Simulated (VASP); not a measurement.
# W: single point with PBE

The system is W.

```
W
1.0
    -1.54336    1.54336    1.54336
     1.54336   -1.54336    1.54336
     1.54336    1.54336   -1.54336
W
1
Direct
  0.00000 0.00000 0.00000
```

The cell isn't the ideal one: a relaxed cell with its volume scaled by 0.91.

```
Program             : VASP 6.6.1
Task                : single point
Functional          : PBE
Potentials or basis : VASP PAW PBE potentials, release 64 (W_sv)
Cutoff              : 520 eV
k mesh              : 18 × 18 × 18
Occupations         : methfessel-paxton, width 0.2 eV
Spin                : no spin polarisation
```

```yaml
Pressure: 35.3 GPa
Band_gap_on_the_k_mesh: none (metal or under the smearing width)
```

Levels at points of the mesh, in eV from the Fermi level:
```csv
k point,band 4,band 5,band 6,band 7,band 8,band 9,band 10,band 11
"(0.00, 0.00, 0.00)",-37.52,-10.04,-1.35,-1.35,-1.35,2.45,2.45,14.69
"(0.50, 0.00, 0.00)",-37.53,-6.78,-3.94,0.99,2.40,3.47,6.87,11.69
"(0.50, 0.50, 0.50)",-38.66,-6.46,-6.46,5.74,5.74,5.74,8.90,8.90
```

Wall time 13 s on 1 thread of AMD EPYC 9R45 96-Core Processor (Zen 5), on a shared host, peak memory 0.12 GiB.

Caveat: the pressure on the cell as given is tens of GPa. The run has no spin-orbit coupling, so splittings on W are missing.
